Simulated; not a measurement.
Single points with r2SCAN, PAW, spin-restricted, at the geometries given.

Task: Rank them by pressure, from most stretched to most compressed.
A.
WC (500 eV, 13×13×12 mesh on the cell that ran, as a rule the primitive one, fermi-dirac 0.0704 eV)
```
W C
1.0
     2.87794    0.00000    0.00000
    -1.43897    2.49237    0.00000
     0.00000    0.00000    2.80720
W C
1 1
Direct
  0.00000 0.00000 0.00000
  0.66667 0.33333 0.50000
```
B.
KHgO (500 eV, 7×7×5 mesh on the cell that ran, as a rule the primitive one, fermi-dirac 0.0193 eV)
```
Hg K O
1.0
     0.00000    3.58229    0.00000
     6.36622   -1.79115    0.00000
     1.76624    0.00000   -5.96272
Hg K O
2 2 2
Direct
  0.36200 0.72400 0.85100
  0.63800 0.27600 0.14900
  0.12800 0.25600 0.65400
  0.87200 0.74400 0.34600
  0.74800 0.49600 0.76000
  0.25200 0.50400 0.24000
```
C.
MgSi2Rh2 (500 eV, 8×8×8 mesh on the cell that ran, as a rule the primitive one, fermi-dirac 0.1 eV)
Space group Immm (No. 71). a = 3.601 Å, b = 5.110 Å, c = 7.702 Å, α = 90.00°, β = 90.00°, γ = 90.00°
```json
{"atom": "Si", "site": "4h", "symmetry": "m2m", "x": "0.5000", "y": "0.7102", "z": "0.0000"}
{"atom": "Rh", "site": "4j", "symmetry": "mm2", "x": "0.0000", "y": "0.5000", "z": "0.7885"}
{"atom": "Mg", "site": "2a", "symmetry": "mmm", "x": "0.0000", "y": "0.0000", "z": "0.0000"}
```

Result: B (-1.5 GPa), C (5.2 GPa), A (14.6 GPa).

Origins: KHgO, a known structure type with other elements, at an estimated volume; MgSi2Rh2, a known structure type with other elements, at an estimated volume; WC, a database entry at a rescaled volume. Caveats for one or more cells: many states at the Fermi level without spin polarisation, so a magnetic state may lie lower; atoms or cell far from equilibrium.

Timing: 3 timed runs behind this (inputs of 2 to 6 atoms) needed 27 s to 1.9 min of wall time each, on one thread (processor not recorded). The program was a development build.
